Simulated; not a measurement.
Ti3Al: the effect of functional

The system is Ti3Al.

```
Ti Al
1.0
     2.92754    0.00000    0.00000
    -1.46377    2.53533    0.00000
     0.00000    0.00000    9.22636
Ti Al
3 1
Direct
  0.33333 0.66667 0.24941
  0.33333 0.66667 0.75059
  0.66667 0.33333 0.00000
  0.66667 0.33333 0.50000
```

The cell comes from a database or a generator and needn't be the stable form of this composition.

Alike in all runs:

| Property | Result |
| --- | --- |
| Program | unnamed code |
| Task | band structure |
| Potentials or basis | all-electron LAPW, scalar-relativistic |
| Cutoff | 209 eV (chosen from the basis error) |
| Basis error allowed | 0.002 eV/atom |
| k mesh | 10 × 10 × 3 |
| Occupations | fermi-dirac, width 0.05 eV |
| Spin | no spin polarisation |

```tsv
functional	pressure (GPa)	largest force (eV/Å)
PBEsol	-3.4	0.08
LDA	?	?
r2SCAN	-0.8	0.01
```

**Question.** What does the run with functional LDA give?

**Answer.** Pressure -7.1 GPa; largest force 0.14 eV/Å.

Wall times with 4 atoms in the input: LDA band structure, 20 s; PBEsol band structure, 21 s; r2SCAN band structure, 21 s. They ran on 2 threads of AMD EPYC 7R43 (Zen 3). This isn't a like-for-like benchmark. The hosts were shared, and the program was a development build.
